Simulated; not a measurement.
# Sb2Te3: the cost of one run


### 1 The system as given

The structure is trigonal, space group R-3m (No. 166). Conventional cell: a = 4.264 Å, b = 4.264 Å, c = 30.458 Å, α = 90.00°, β = 90.00°, γ = 120.00°. Sb (site symmetry 3m) is surrounded by 6 Te at 2.98 to 3.17 Å. Te (site symmetry 3m) is surrounded by 3 Sb at 2.98 Å. Te (site symmetry -3m) is surrounded by 6 Sb at 3.17 Å.

Structure file:

```xyz
5
Lattice="2.1320 1.2309 10.1527 -2.1320 1.2309 10.1527 0.0000 -2.4618 10.1527" Properties=species:S:1:pos:R:3 pbc="T T T"
Sb    0.0000    0.0000   12.1467
Sb    0.0000    0.0000   18.3113
Te    0.0000    0.0000   23.9765
Te    0.0000    0.0000    6.4815
Te    0.0000    0.0000    0.0000
```

The structure comes from the Crystallography Open Database.

### 2 Another functional, on a distorted cell: r2SCAN

The change: strain xx, yy, zz, yz, xz, xy = -0.5, -0.5, -0.5, +0.0, +0.0, +0.0 %.

The input, input.yaml:

```yaml
crystal:
  lattice:
    - [2.12210752, 1.2251993479, 10.1055582934]
    - [-2.12210752, 1.2251993479, 10.1055582934]
    - [0.0, -2.4503986958, 10.1055582934]
  atoms:
    - { symbol: Sb, position: [0.3988, 0.3988, 0.3988] }
    - { symbol: Sb, position: [0.6012, 0.6012, 0.6012] }
    - { symbol: Te, position: [0.7872, 0.7872, 0.7872] }
    - { symbol: Te, position: [0.2128, 0.2128, 0.2128] }
    - { symbol: Te, position: [0.0, 0.0, 0.0] }
basis:
  ecutwfc: 500
kpoints:
  mp_grid: { grid: [12, 12, 12] }
hamiltonian:
  xc: r2scan
scf:
  occupations: { method: gaussian, width: 0.1 }
output:
  forces: true
  stress: true
  eigenvalues: true
  populations: true
```

Launch:

```sh
$ dft run input.yaml --threads 2 --pin off --max-ram 6144MiB --backend cpu --events-out ev --progress --plain --runs-dir out
```

**Question.** How long does this run take on 2 threads of Arm Neoverse V2, shared host, and how much memory does it need?

About 83 s, with a peak of 1.5 GiB.
